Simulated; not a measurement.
The system is SrCo2As2.

```
Sr As Co
1.0
    -1.99076    1.99076    5.72436
     1.99076   -1.99076    5.72436
     1.99076    1.99076   -5.72436
Sr As Co
1 2 2
Direct
  0.00000 0.00000 0.00000
  0.64865 0.64865 0.00000
  0.35135 0.35135 0.00000
  0.25000 0.75000 0.50000
  0.75000 0.25000 0.50000
```

The cell is a database's computed one.

Base run:

```yaml
Program: an electronic-structure code
Functional: PBEsol
Potentials_or_basis: built-in PAW
Cutoff: "420 eV (not typed: the program's choice for these potentials)"
k_mesh: 8 × 8 × 8
Occupations: fermi-dirac, width 0.05 eV
Spin: collinear spin, ferromagnetic start
Starting_moments: "[0.0, 0.0, 0.0, 1.5, 1.5] μB"
Fixed_moment: 3 μB
```

Its results: pressure -0.4 GPa; site moments Sr +0.08; As +0.06; Co +1.20 μB; largest force 0.517 eV/Å.

Problem. After a change of settings the same cell gave: pressure -1.9 GPa; site moments Sr +0.05; As +0.02; Co +0.85 μB; largest force 0.216 eV/Å. Which change was it?
A. fixed moment from 3 μB to 2 μB; moments at the start from [0.0, 0.0, 0.0, 1.5, 1.5] to [0.0, 0.0, 0.0, 1.0, 1.0]
B. fixed moment from 3 μB to 5 μB; moments at the start from [0.0, 0.0, 0.0, 1.5, 1.5] to [0.0, 0.0, 0.0, 2.5, 2.5]
C. fixed moment from 3 μB to 6 μB; moments at the start from [0.0, 0.0, 0.0, 1.5, 1.5] to [0.0, 0.0, 0.0, 3.0, 3.0]
D. fixed moment from 3 μB to 8 μB; moments at the start from [0.0, 0.0, 0.0, 1.5, 1.5] to [0.0, 0.0, 0.0, 4.0, 4.0]

Solution. A.

Caveats: the total moment is fixed, so each spin has its own Fermi level; the PAW data sets come from PBE, with cores solved anew for the run's functional, which leaves a small shift of forces and pressure; the thresholds are loose for stress.

Timing: 7 timed runs behind this (PBEsol single point; inputs of 5 atoms) needed 16 to 23 s of wall time each (median 20 s), on 2 threads of Intel Xeon Platinum 8259CL (Skylake/Cascade Lake). Launch command: `dft run input.yaml --threads 2 --pin off --max-ram 5632MiB --backend cpu --events-out ev --progress --plain --runs-dir out`. The hosts were shared with other jobs. The program was a development build.
